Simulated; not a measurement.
A plane-wave DFT run (scalar-relativistic PAW potentials unless the input names others): input and command.

```yaml
crystal:
  lattice:
    - [10.3, 0.0, 0.0]
    - [0.0, 9.3, 0.0]
    - [0.0, 0.0, 5.2082956827]
  atoms:
    - { symbol: Sc, position: [0.4367925281, 0.5, 0.0], spin: 1.5 }
    - { symbol: Sc, position: [0.5632074719, 0.5, 0.5], spin: 1.5 }
basis:
  ecutwfc: "50 eV"
kpoints:
  mp_grid: { grid: [1, 1, 13] }
hamiltonian:
  xc: pbe
scf:
  occupations: { method: gaussian, width: 0.05 }
  max_iter: 60
output:
  forces: true
  eigenvalues: true
  stress: true
magnetization:
  spin_polarized: true
relax:
  adjacent_minimum: "off"
  f_tol: 0.01
  max_steps: 45
  cell: { fix: [a, b, alpha, beta, gamma], stress_tol: 0.03 }
```

```bash
dft run input.yaml --threads 2 --pin off --max-ram 5120MiB --backend cpu --events-out ev --progress --plain --runs-dir out
```

Abridged log:
```
Warning: where an SCF of this run starts from atoms to list the orders of its open shells, Sc (sites 0, 1, from 0) starts with 1.00 μB on its 3d shell, in the place of the 1.50 μB that the deck gives it: its open shells can hold no more by Hund's first rule. To start from spheres of the given moment, type scf.initial_density.shell_occupations: []
Basis set: ecut = 50 eV, 379 PW (Γ), exchange–correlation on 48×48×30 points (8 copies of the dense FFT grid, shifted against one another)
Bands: 17, of which v1, the nominal top of the filled ones, is band 11 counted from 1 (10 counted from 0)
Symmetry: 8 space group operations
k-points: 7 of 13
SCF iter   1: F=—  HF=-3980.580221 eV  |F-HF|=—  |Δ(HF+E_count)|=         —  Δρ=1.26e-1 (↑1.26e-1 ↓1.05e-1) dr2=2.71e2  dr2_m=6.36e-1  M=1.135 μB ∫|m|=1.135 μB  β_m=0.30  ethr=3.10e-3  ⟨swp⟩=7.3  Hψ=1449  notcnv=0
Mixer restart at iter 1: flushing history
spin=Collinear: LDOS preconditioning applied to the charge; magnetization (m = ρ↑ − ρ↓) channel mixes plain (no charge-response kernel on spin).
SCF iter   2: F=—  HF=-3867.961038 eV  |F-HF|=—  |Δ(HF+E_count)|=    1.13e2  Δρ=8.61e-2 (↑8.61e-2 ↓7.14e-2) dr2=1.12e2  dr2_m=3.14e-1  M=1.272 μB ∫|m|=1.272 μB  β_m=0.58  ethr=3.10e-3  ⟨swp⟩=4.8  Hψ=817  notcnv=0  defer=9
SCF iter   3: F=—  HF=-3780.360572 eV  |F-HF|=—  |Δ(HF+E_count)|=    8.76e1  Δρ=1.22e-2 (↑1.22e-2 ↓9.10e-3) dr2=2.77e0  dr2_m=2.09e-2  M=1.994 μB ∫|m|=1.994 μB  β_m=0.70  ethr=3.10e-3  ⟨swp⟩=6.0  Hψ=1149  notcnv=0  defer=11
SCF iter   4: F=—  HF=-3779.435979 eV  |F-HF|=—  |Δ(HF+E_count)|=   9.25e-1  Δρ=2.95e-3 (↑2.95e-3 ↓2.21e-3) dr2=4.50e-1  dr2_m=1.52e-3  M=2.000 μB ∫|m|=2.000 μB  β_m=0.84  ethr=3.10e-3  ⟨swp⟩=3.2  Hψ=533  notcnv=0  defer=11
SCF iter   5: F=—  HF=-3779.622162 eV  |F-HF|=—  |Δ(HF+E_count)|=   1.86e-1  Δρ=8.15e-4 (↑8.15e-4 ↓7.07e-4) dr2=1.19e-1  dr2_m=1.54e-4  M=2.000 μB ∫|m|=2.000 μB  β_m=0.92  ethr=2.04e-3  ⟨swp⟩=2.9  Hψ=434  notcnv=0  defer=11
SCF iter   6: F=—  HF=-3779.591180 eV  |F-HF|=—  |Δ(HF+E_count)|=         —  Δρ=4.98e-4 (↑4.98e-4 ↓4.20e-4) dr2=4.92e-2  dr2_m=7.33e-5  M=2.000 μB ∫|m|=2.000 μB  β_m=0.92  ethr=5.42e-4  ⟨swp⟩=2.4  Hψ=333  notcnv=0  defer=11
SCF iter   7: F=—  HF=-3779.583560 eV  |F-HF|=—  |Δ(HF+E_count)|=   7.62e-3  Δρ=3.46e-4 (↑3.46e-4 ↓3.02e-4) dr2=2.53e-2  dr2_m=2.17e-5  M=2.000 μB ∫|m|=2.000 μB  β_m=0.31  ethr=2.24e-4  ⟨swp⟩=1.4  Hψ=260  notcnv=0  defer=11
SCF iter   8: F=—  HF=-3779.578169 eV  |F-HF|=—  |Δ(HF+E_count)|=   5.39e-3  Δρ=3.07e-4 (↑2.89e-4 ↓3.07e-4) dr2=1.36e-2  dr2_m=2.52e-5  M=2.000 μB ∫|m|=2.000 μB  β_m=0.63  ethr=1.15e-4  ⟨swp⟩=1.5  Hψ=251  notcnv=0  defer=12
   ...
SCF iter  14: F=-3783.310657 eV  HF=-3783.310657 eV  |F-HF|=9.09e-13  |Δ(HF+E_count)|=  1.82e-12  Δρ=9.60e-10 (↑8.68e-10 ↓9.60e-10) dr2=3.61e-15  dr2_m=3.11e-15  M= 0.000 μB ∫|m|=0.000 μB  ethr=1.00e-12  ⟨swp⟩=3.8  Hψ=832  notcnv=0
the starting moments were not kept: the SCF closed with an absolute magnetisation of 2.7e-6 μB, where they sum to 3 μB in size (2 sites). That is at most 0.1 of that sum. Measured as dr2_m measures the in/out step, that magnetisation stands 2.8e-13 eV from none, at or under the dr2_threshold of 7.2e-12 eV: it is no larger than a step whose dr2_m would equal this threshold.
SCF 45 converged in 14 iterations: F = -3783.310657 eV  dr2 = 3.61e-15
relax step  45: F+E_penalty+E_count = -3783.31065731 eV  Δ(F+E_penalty+E_count) = -9.063e-1 eV  max|allowed force component| = 5.466e-3 eV/Å  Δτ_max = 0.0265 Å  P = +0.985 GPa  Ω = 453.653 Å³  energy of the carried Pulay correction = +8.956e-1 eV  fix = [a, b, alpha, beta, gamma]  reactions: a +2.597, b +0.385 GPa (14 SCF iters, accepted)
SCF iter   1: F=—  HF=-3782.358880 eV  |F-HF|=—  |Δ(HF+E_count)|=         —  Δρ=2.21e-4 (↑2.21e-4 ↓2.21e-4) dr2=8.75e-4  dr2_m=9.36e-15  M= 0.000 μB ∫|m|=0.000 μB  β_m=0.65  ethr=3.92e-6  ⟨swp⟩=2.6  Hψ=1646  notcnv=0
spin=Collinear: LDOS preconditioning applied to the charge; magnetization (m = ρ↑ − ρ↓) channel mixes plain (no charge-response kernel on spin).
SCF iter   2: F=—  HF=-3782.358760 eV  |F-HF|=—  |Δ(HF+E_count)|=   1.20e-4  Δρ=7.37e-5 (↑7.37e-5 ↓7.37e-5) dr2=1.08e-4  dr2_m=2.40e-15  M= 0.000 μB ∫|m|=0.000 μB  β_m=0.63  ethr=3.92e-6  ⟨swp⟩=1.0  Hψ=238  notcnv=0
SCF iter   3: F=—  HF=-3782.358745 eV  |F-HF|=—  |Δ(HF+E_count)|=   1.48e-5  Δρ=9.52e-6 (↑9.52e-6 ↓9.52e-6) dr2=5.36e-6  dr2_m=5.83e-16  M= 0.000 μB ∫|m|=0.000 μB  β_m=0.82  ethr=4.93e-7  ⟨swp⟩=1.7  Hψ=296  notcnv=0
SCF iter   4: F=—  HF=-3782.358721 eV  |F-HF|=—  |Δ(HF+E_count)|=   2.34e-5  Δρ=1.23e-6 (↑1.23e-6 ↓1.23e-6) dr2=3.94e-8  dr2_m=1.74e-15  M= 0.000 μB ∫|m|=0.000 μB  β_m=0.91  ethr=2.44e-8  ⟨swp⟩=2.0  Hψ=368  notcnv=0
SCF iter   5: F=—  HF=-3782.358721 eV  |F-HF|=—  |Δ(HF+E_count)|=   8.53e-8  Δρ=2.07e-7 (↑2.07e-7 ↓2.07e-7) dr2=3.15e-9  dr2_m=7.79e-16  M= 0.000 μB ∫|m|=0.000 μB  β_m=0.95  ethr=1.79e-10  ⟨swp⟩=2.3  Hψ=378  notcnv=0
SCF iter   6: F=—  HF=-3782.358721 eV  |F-HF|=—  |Δ(HF+E_count)|=   2.70e-9  Δρ=3.40e-8 (↑3.39e-8 ↓3.40e-8) dr2=4.07e-11  dr2_m=2.38e-16  M= 0.000 μB ∫|m|=0.000 μB  β_m=0.98  ethr=1.43e-11  ⟨swp⟩=2.7  Hψ=342  notcnv=0
SCF iter   7: F=-3782.358721 eV  HF=-3782.358721 eV  |F-HF|=1.05e-11  |Δ(HF+E_count)|=   1.86e-8  Δρ=8.21e-9 (↑8.21e-9 ↓8.17e-9) dr2=4.09e-12  dr2_m=1.79e-16  M= 0.000 μB ∫|m|=0.000 μB  ethr=1.00e-12  ⟨swp⟩=4.4  Hψ=1035  notcnv=0
the starting moments were not kept: the SCF closed with an absolute magnetisation of 2.5e-6 μB, where they sum to 3 μB in size (2 sites). That is at most 0.1 of that sum. Measured as dr2_m measures the in/out step, that magnetisation stands 2.5e-13 eV from none, at or under the dr2_threshold of 7.2e-12 eV: it is no larger than a step whose dr2_m would equal this threshold.
SCF 46 converged in 7 iterations: F = -3782.358721 eV  dr2 = 4.09e-12
Step failed. What follows is not a result of the run: it is the report of the last solve that finished, which converged after 7 SCF iterations.
Magnetization:  0.0000 μB (11.0000 up, 11.0000 down)
Absolute magnetization: 0.0000 μB (∫|ρ↑−ρ↓|, with the PAW one-centre terms)
Spin contamination: 0.0000 ħ² per cell (⟨S²⟩ above its minimum at these occupations)
Per-site moments (μB) at R_I (Å): [(-9.07855784e-8, 0.97678177), (-9.07855784e-8, 0.97678177)]
Free energy (F): -3782.358721 eV
Harris-Foulkes:  -3782.358721 eV  (|F-HF|=1.05e-11)
Internal energy: -3782.354381 eV  (E = F + TS)
E sigma→0 (E₀):  -3782.356551 eV
Entropy (-TS):   -0.004340 eV (-2.170 meV/atom)
Fermi energy:    -2.945376 eV
--- Forces (eV/Å), atoms counted from 1 ---
  atom   1  Sc     0.00686480     0.00000000     0.00000000
  atom   2  Sc    -0.00686480     0.00000000     0.00000000
--- Stress (GPa, compression-positive) ---
        2.553055       0.000000       0.000000
        0.000000       0.458779       0.000000
        0.000000       0.000000      -0.455073
  P = ⅓ Tr σ = 0.8523 GPa (8.523 kbar)
End of that report.
this run last wrote the structure of step 46 to <dir>
Error: variable-cell relaxation did not converge after 46 `relax_step` rows, as none of its last 8 fresh-basis SCF(s) at a relaxed cell met both thresholds with a finite energy. The last misses `relax.cell.stress_tol`: largest allowed force component 6.86e-3 eV/Å (`relax.f_tol` 1.00e-2 eV/Å), stress off the target on the free part of the cell 4.55e-1 GPa (`relax.cell.stress_tol` 3.00e-2 GPa), F+E_penalty+E_count -3782.35872143 eV. The closest is row 46, whose structure comes with this error. Larger ratio of force or stress to its threshold at each such SCF whose figures are numbers: 161.415, 2 ...
  cell:  # Å, volume = 453.6529 Å³
    - [10.3, 2.47715511e-123, 0.0]
    - [2.23665461e-123, 9.3, -6.43871082e-113]
    - [0.0, -3.60588277e-113, 4.73591100]
  atoms:
    - { symbol: Sc, position: [0.49994129, 0.5, 0.0] }
    - { symbol: Sc, position: [0.50005870, 0.5, 0.5] }
```

**Question.** What should be changed?

**Answer.** The fault is a cutoff far too low (basis.ecutwfc: 420 → "50 eV", the first being the value of the sound run). Setting it back cures it. The log, from which this was withheld above, says: «Warning: basis.ecutwfc = 50 eV is below the records' recommended 420 eV, and the density's cutoff is lower with it unless basis.ecutrho_ratio is high enough to keep the records' density cutoff: compare with a run at a higher cutoff» The run stopped without converging. A reference run from the same start on usual settings converged, and the end of its own relaxation has pressure 0.06 GPa (averaged over a cell that holds vacuum), largest force 0.000 eV/Å, no gap on the mesh.

It took 30 s on 2 threads of AMD EPYC 7R43 64-Core Processor (Zen 3), with other jobs on the host, peak memory 0.32 GiB.